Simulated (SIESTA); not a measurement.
## Ta2O5 under changes of volume

One of the cells (15.344 Å³/atom); the others are scaled copies at fixed shape and fractional positions:

```
Ta O
1.0
     3.40078    0.00000    0.00000
    -0.00806    3.86025    0.00000
    -0.69986   -0.10829    8.18171
Ta O
2 5
Direct
  0.51129 0.99623 0.53826
  0.90726 0.00856 0.98015
  0.58029 0.00034 0.77399
  0.98289 0.98619 0.43012
  0.47247 0.00858 0.10143
  0.49368 0.49348 0.54791
  0.99212 0.50661 0.95813
```

The cell comes from a database or a generator and needn't be the stable form of this composition.

```yaml
Program: SIESTA 5.4.2
Functional: LDA
Potentials_or_basis: PseudoDojo 0.4 standard (LDA files)
Basis: DZP (energy shift 0.003 Ry; two zetas on semicore shells)
Grid_cutoff: 800 Ry
Energy_shift: 0.003 Ry
k_mesh: 6 × 5 × 3
Occupations: fermi-dirac, width 0.05 eV
Spin: no spin polarisation
```

```tsv
volume (Å³/atom)	energy over the lowest point (meV/atom)	pressure (GPa)	gap on the mesh (eV)	largest force (eV/Å)
14.423	?	?	?	?
14.730	0.00	1.0	2.38	0.521
15.037	2.20	-3.2	2.32	0.321
15.344	12.07	-7.0	2.26	0.413
15.651	28.80	-10.4	2.21	0.722
15.958	51.70	-13.5	2.15	1.060
16.265	80.15	-16.2	2.10	1.377
```

Problem. What does the run at 14.423 Å³/atom give?

Solution. Energy over the lowest point 6.37 meV/atom; pressure 5.7 GPa; gap on the mesh 2.44 eV; largest force 0.976 eV/Å.

Worked out: A Birch-Murnaghan fit of order 3 (a polynomial in V^(-2/3)) to the other rows has its minimum at 14.80 Å³/atom with B0 = V·E''(V) = 209 GPa and B' = 4.2 at fixed shape and positions, which overstates the stiffness. It gives 6.32 meV/atom at 14.423 Å³/atom, against the run's 6.37, and -dE/dV = 5.7 GPa, against 5.7. A straight line through the other rows of the gap, of slope -2.83 eV per unit of ln V, extrapolates to 2.44 eV, against the run's 2.44.

Energies are extrapolated to zero smearing.

Caveats: short orbitals over semicore shells can move pressures by several GPa; spin-orbit coupling is left out, which moves the levels of the heavy elements; an odd mesh through Γ misses points on the zone boundary, where band edges often lie; the basis of atomic orbitals isn't converged, which shifts pressures, moduli and gaps; forces of over 1 eV/Å show positions far from the minimum, so gaps and moduli don't describe the material at rest (some runs).

Time and hardware: 7 timed runs behind this (LDA single point; inputs of 7 atoms) took 4.4 to 6.1 min of wall time each (median 5 min), on one thread of Intel Xeon at 2.5 GHz (Skylake/Cascade Lake). Launch command of the longest: `siesta < Ta2O5.fdf > Ta2O5.out 2>&1`. The hosts were shared with other jobs.
